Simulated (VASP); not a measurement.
## GW on GaAs

Aim: the quasiparticle gap of GaAs, and what it costs to get it. The cell is of the zinc-blende type, one of the forms listed for this formula. The start is a cell from a database of measured crystal structures.

Program: VASP 6.6.1. Level of theory: r2SCAN; plane waves and PAW (As_GW, Ga_d_GW), in the first sound run; inputs show where later runs differ. Results are calculated unless marked as measured.

The experiments to compare with:

“Evidence of valence band perturbations in GaAsN/GaAs(001): A combined variable-angle spectroscopic ellipsometry and modulated photoreflectance investigation” (2008, arxiv:0805.2212) reports for GaAs, zincblende, by modulated photoreflectance, low-field lineshape fit (semi-insulating GaAs(001) reference substrate, 300 K): band gap (direct gap E0 at Gamma from PR) 1.418 ± 0.005 eV.

### 1. The starting structure

The structure is cubic, space group F-43m (No. 216). The conventional cell has a = 5.654 Å, b = 5.654 Å, c = 5.654 Å, α = 90.00°, β = 90.00°, γ = 90.00°. As has 4 Ga at 2.45 Å nearest. Nearest to Ga lie 4 As at 2.45 Å. Farther neighbours are not listed.

### 2. Empty bands, functional r2SCAN

ALGO = Exact makes the empty bands from the converged ground state in one step. LOPTICS writes the k-derivatives of the orbitals (WAVEDER), which give the long-wavelength limit of the screening.

INCAR

```
SYSTEM = GaAs
PREC = Accurate
ENCUT = 430
ISMEAR = 0
SIGMA = 0.01
LREAL = .FALSE.
METAGGA = R2SCAN
LASPH = .TRUE.
NBANDS = 136
ALGO = Exact
NELM = 1
LWAVE = .TRUE.
LCHARG = .FALSE.
LOPTICS = .TRUE.
NEDOS = 1000
CSHIFT = 0.1
```

POSCAR

```
GaAs
1.0
    0.0000000000      2.8268500000      2.8268500000
    2.8268500000      0.0000000000      2.8268500000
    2.8268500000      2.8268500000      0.0000000000
As Ga
1 1
Direct
    0.7500000000      0.7500000000      0.7500000000
    0.0000000000      0.0000000000      0.0000000000
```

KPOINTS

```
Automatic mesh
0
Gamma
6 6 6
0 0 0
```

PAW data sets: As_GW and Ga_d_GW (PBE family, release 64).

Command:

```bash
$ mpirun -np 8 vasp_std
```

Output:

```text
[banner, memory and clock lines left out]
running    8 mpi-ranks, on    1 nodes
 distrk:  each k-point on    8 cores,    1 groups
 distr:  one band on    1 cores,    8 groups

 POSCAR found type information on POSCAR AsGa
 POSCAR found :  2 types and       2 ions
|                                                                             |
|           W    W    AA    RRRRR   N    N  II  N    N   GGGG   !!!           |
|           W    W   A  A   R    R  NN   N  II  NN   N  G    G  !!!           |
|           W    W  A    A  R    R  N N  N  II  N N  N  G       !!!           |
|           W WW W  AAAAAA  RRRRR   N  N N  II  N  N N  G  GGG   !            |
|           WW  WW  A    A  R   R   N   NN  II  N   NN  G    G                |
|           W    W  A    A  R    R  N    N  II  N    N   GGGG   !!!           |
|                                                                             |
|     For optimal performance we recommend to set                             |
|       NCORE = 2 up to number-of-cores-per-socket                            |
|     NCORE specifies how many cores store one orbital (NPAR=cpu/NCORE).      |
|     This setting can greatly improve the performance of VASP for DFT.       |
|     The default, NCORE=1 might be grossly inefficient on modern             |
|     multi-core architectures or massively parallel machines. Do your        |
|     Unfortunately you need to use the default for GW and RPA                |
|     calculations (for HF NCORE is supported but not extensively tested      |
|     yet).                                                                   |
|                                                                             |

|                                                                             |
|               ----> ADVICE to this user running VASP <----                  |
|                                                                             |
|     You enforced a specific xc type in the INCAR file but a different       |
|     [... a line on the potential file left out ...]
|     I HOPE YOU KNOW WHAT YOU ARE DOING!                                     |
|                                                                             |

 LDA part: xc-table for (None), standard interpolation
 found WAVECAR, reading the header
  number of bands has changed, file:    15 present:   136
  trying to continue reading WAVECAR, but it might fail
 POSCAR, INCAR and KPOINTS ok, starting setup
 FFT: planning ... GRIDC
 FFT: planning ... GRID_SOFT
 FFT: planning ... GRID
 reading WAVECAR
 random initialization beyond band           15
 the WAVECAR file was read successfully
 initial charge from wavefunction
 entering main loop
       N       E                     dE             d eps       ncg     rms          rms(c)
DIA:   1    -0.270648989831E+02   -0.27065E+02    0.00000E+00     0   0.000E+00
   1 F= -.27064899E+02 E0= -.27064899E+02  d E =-.176368E-23
 writing wavefunctions
 optical routines
 imaginary and real dielectric function
 direction            1
 direction            2
 direction            3
```

Elapsed: 54 s, on 8 MPI ranks of AMD EPYC 7R43, shared host; peak memory 1 GiB.

The logs omit lines about the potential files and the build; timing stands in the text.

From OUTCAR (step 2):

```text
ion  position               nearest neighbor table
   1  0.750  0.750  0.750-   2 2.45   2 2.45   2 2.45   2 2.45
   2  0.000  0.000  0.000-   1 2.45   1 2.45   1 2.45   1 2.45

  LATTYP: Found a face centered cubic cell.
 ALAT       =     5.6537000000

 Subroutine GETGRP returns: Found 24 space group operations
 (whereof 24 operations were pure point group operations)

The static configuration has the point symmetry T_d .

 Found     16 irreducible k-points:

   k-points           NKPTS =     16   k-points in BZ     NKDIM =     16   number of bands    NBANDS=    136

   dimension x,y,z NGX =    28 NGY =   28 NGZ =   28
   dimension x,y,z NGXF=    56 NGYF=   56 NGZF=   56

   ENCUT  =  430.0 eV  31.60 Ry    5.62 a.u.   6.76  6.76  6.76*2*pi/ulx,y,z

   NELECT =      18.0000    total number of electrons

 k-points in reciprocal lattice and weights: Automatic mesh
   0.00000000  0.00000000  0.00000000       0.005
   0.16666667  0.00000000  0.00000000       0.037
   0.33333333  0.00000000  0.00000000       0.037
   0.50000000  0.00000000  0.00000000       0.019
   0.16666667  0.16666667  0.00000000       0.028
   0.33333333  0.16666667  0.00000000       0.111
   0.50000000  0.16666667  0.00000000       0.111
  -0.33333333  0.16666667  0.00000000       0.111
  -0.16666667  0.16666667  0.00000000       0.056
[...]
-0.33333333  0.33333333  0.16666667       0.111
  -0.33333333  0.50000000  0.16666667       0.056

 average (electrostatic) potential at core
       1 -54.9934       2 -71.3169

 E-fermi :   3.6717

 k-point     1 :       0.0000    0.0000    0.0000
  band No.  band energies     occupation
    ...
      5     -11.5335      2.00000
      6      -9.6029      2.00000
      7       3.6044      2.00000
      8       3.6044      2.00000
      9       3.6044      2.00000
     10       4.5914      0.00000
     11       7.6427      0.00000
     12       7.6429      0.00000
     13       7.6429      0.00000
     14      11.8449      0.00000
    ...

 k-point     2 :       0.1667    0.0000    0.0000
  band No.  band energies     occupation
    ...
      5     -11.5333      2.00000
      6      -9.2654      2.00000
      7       0.9074      2.00000
      8       3.2120      2.00000
      9       3.2121      2.00000
     10       5.6119      0.00000
     11       8.2116      0.00000
     12       8.2117      0.00000
     13       8.6985      0.00000
     14      13.1582      0.00000
    ...

 k-point     3 :       0.3333    0.0000    0.0000
  band No.  band energies     occupation
    ...
      5     -11.5316      2.00000
      6      -8.3980      2.00000
      7      -1.8895      2.00000
      8       2.6431      2.00000
      9       2.6432      2.00000
     10       5.1820      0.00000
     11       8.6508      0.00000
     12       8.6510      0.00000
     13      11.3866      0.00000
     14      13.0042      0.00000
    ...

  Total        0.0873450      0.0873450      0.0873450     -0.0000000      0.0000000     -0.0000000
  in kB        3.0974931      3.0974931      3.0974931     -0.0000000      0.0000000     -0.0000000
  external PRESSURE =       3.0974931 kB  Pullay stress =       0.0000000 kB

  energy-cutoff  :      430.00
  volume of cell :       45.18
      direct lattice vectors                 reciprocal lattice vectors
     0.000000000  2.826850000  2.826850000    -0.176875321  0.176875321  0.176875321
     2.826850000  0.000000000  2.826850000     0.176875321 -0.176875321  0.176875321
     2.826850000  2.826850000  0.000000000     0.176875321  0.176875321 -0.176875321

 POSITION                                       TOTAL-FORCE (eV/Angst)
 -----------------------------------------------------------------------------------
      4.24027      4.24027      4.24027        -0.000000     -0.000000     -0.000000
      0.00000      0.00000      0.00000         0.000000      0.000000      0.000000
 -----------------------------------------------------------------------------------
    total drift:                               -0.000326     -0.000326     -0.000319

  FREE ENERGIE OF THE ION-ELECTRON SYSTEM (eV)
  ---------------------------------------------------
  free  energy   TOTEN  =       -27.0648989831 eV

  energy  without entropy=      -27.0648989831  energy(sigma->0) =      -27.06489898

 plasma frequency squared (from intraband transitions) (eV^2)
  --------------------------------------------------------------------------------------
       0.000      -0.000      -0.000
      -0.000       0.000      -0.000
      -0.000      -0.000       0.000

[... 3 further parts left out ...]
```

The gap is read on the k-mesh alone, so it is an upper bound where the band edges lie off the mesh. The PAW data sets were made with PBE, which is usual practice but a small mismatch for other functionals.

Numbers from this step:

| Item | Value |
| --- | --- |
| gap on the k-mesh | 0.9870 eV |
| least direct gap on the k-mesh | 0.9870 eV |

WAVECAR now holds 136 bands for 18 electrons. Its independent-particle dielectric tensor has xx, yy, zz = 19.5, 19.5, 19.5 on this mesh, which isn't tested for convergence in mesh or bands and lacks local fields.

[end of part 1 of 5]

[Lines on the potential files, build, host, timing and source positions are cut from VASP's logs without a mark.]

[Logs are printed without paths, hosts, clocks, repeated set-up lines and the standing remarks that a program may print on its own settings, such as how far it seeks lower states.]

[Hosts, paths, dates, database ids (printed as entryN), source tags and the programs' standing remarks are cut or masked in the printed files.]

[Pressures printed for these runs are not shown converged in the cutoff: they can be off by several GPa and have the wrong sign.]

[In band tables of VASP the shares of atoms and orbitals are scaled to a sum of 1 inside the atoms' spheres.]
